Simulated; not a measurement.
Runs of the program on AlP. All rows change the cell; the cell of one of them follows. The structure is cubic, space group F-43m (No. 216). Conventional cell: a = 5.377 Å, b = 5.377 Å, c = 5.377 Å, α = 90.00°, β = 90.00°, γ = 90.00°. P (site symmetry -43m) is surrounded by 4 Al at 2.33 Å. Al (site symmetry -43m) has 4 P at 2.33 Å as nearest neighbours.

```csv
task,level,potentials or basis,spin,cell,k mesh,cutoff (eV),smearing,driver,points for each segment of the path,other keys,mesh quality,gap on the mesh (eV),pressure (GPa)
projected density of states,revPBE,as the typed override names,off,volume scaled by 0.96,8 × 8 × 8,800,fixed,chain,-,scf.algorithm = direct_min; …,not flagged,(a),8.3
ladder of functionals,PBE,built-in PAW,"non-collinear, ferromagnetic start",cell strained at random at fixed volume,7 × 7 × 7,420,cold 0.1 eV,chain,-,-,not flagged,1.50,2.7
band structure,B3LYP5,built-in PAW polarizable,off,volume scaled by 1.08,4 × 4 × 4,420,methfessel-paxton 0.05 eV,-,4,-,coarse,3.06,-2.8
band structure,B3LYP5,built-in PAW polarizable,off,volume scaled by 1.08,4 × 4 × 4,420,methfessel-paxton 0.05 eV,chain,4,-,coarse,3.06,-2.8
```

Fill in the values left out.

(a) 1.53.

Caveats: some runs use coarse meshes; the potentials were made for another functional, which shifts forces and pressure (some runs); the thresholds are loose for stress (some runs); the cutoff lies under the one recommended for these potentials (some runs); odd divisions of the mesh miss points on the zone boundary, where band edges often lie, so the gap on the mesh can be too wide (some runs); the starting moments weren't kept (some runs); the PAW data sets come from PBE, with cores solved anew for the run's functional, which leaves a small shift of forces and pressure (some runs).

A k mesh can miss the band edges.

Cost: 4 timed runs behind this (inputs of 2 atoms) took 4.8 to 49 s of wall time each, on 2 threads of AMD EPYC 7R13 (Zen 3). Launch command of the longest: `dft run input.yaml --threads 2 --pin off --max-ram 5120MiB --backend cpu --events-out ev --progress --plain --runs-dir out`. The hosts were shared, and the program was a development build.
